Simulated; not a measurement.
Runs of the program on Si. It takes space group Fd-3m (No. 227, cubic). The conventional cell has a = 5.444 Å, b = 5.444 Å, c = 5.444 Å, α = 90.00°, β = 90.00°, γ = 90.00°. Si (site symmetry -43m) is surrounded by 4 Si at 2.36 Å.

```csv
task,level,potentials or basis,spin,cell,cutoff (eV),smearing,points for each segment of the path,other keys,gap on the mesh (eV),pressure (GPa),largest force (eV/Å)
single point,PBE,built-in PAW,off,"atoms moved at random, drawn with an rms of 0.05 Å",420,fermi-dirac 0.05 eV,-,-,0.22,1.5,0.90
single point,PBE,built-in PAW,off,as given,420,fermi-dirac 0.05 eV,-,-,0.63,1.3,-
ladder of functionals,SVWN5,JTH PAW LDA,off,as given,390,fermi-dirac 0.05 eV,-,accuracy = high,(a),-2.2,-
band structure,revPBE+D3(BJ),built-in PAW earlier set,off,cell strained at random at fixed volume,460,methfessel-paxton 0.15 eV,14,-,0.43,-2.3,0.30
atomic charges,exchange-only PBE,built-in PAW,"non-collinear, random start",as given,420,fixed,-,-,(b),10.2,-
```

Alike in all rows: k mesh 8 × 8 × 8.

Problem. Estimate the missing entries.

Solution. (a) 0.53; (b) 0.84.

Caveats: the PAW data sets come from PBE, with cores solved anew for the run's functional, which leaves a small shift of forces and pressure (some runs); the starting moments weren't kept (some runs).

A k mesh can miss the band edges.

Cost: 5 timed runs behind this (inputs of 2 atoms) took 0.49 to 29 s of wall time each (median 4.7 s), on one thread of AMD EPYC 9R45 (Zen 5) or Intel Xeon at 2.3 GHz. Of these: PBE single point (2 runs), 0.88 to 7.1 s each; revPBE+D3(BJ) band structure, 4.7 s. Each time covers all that its run computed. The hosts were shared with other jobs. The program was a development build.
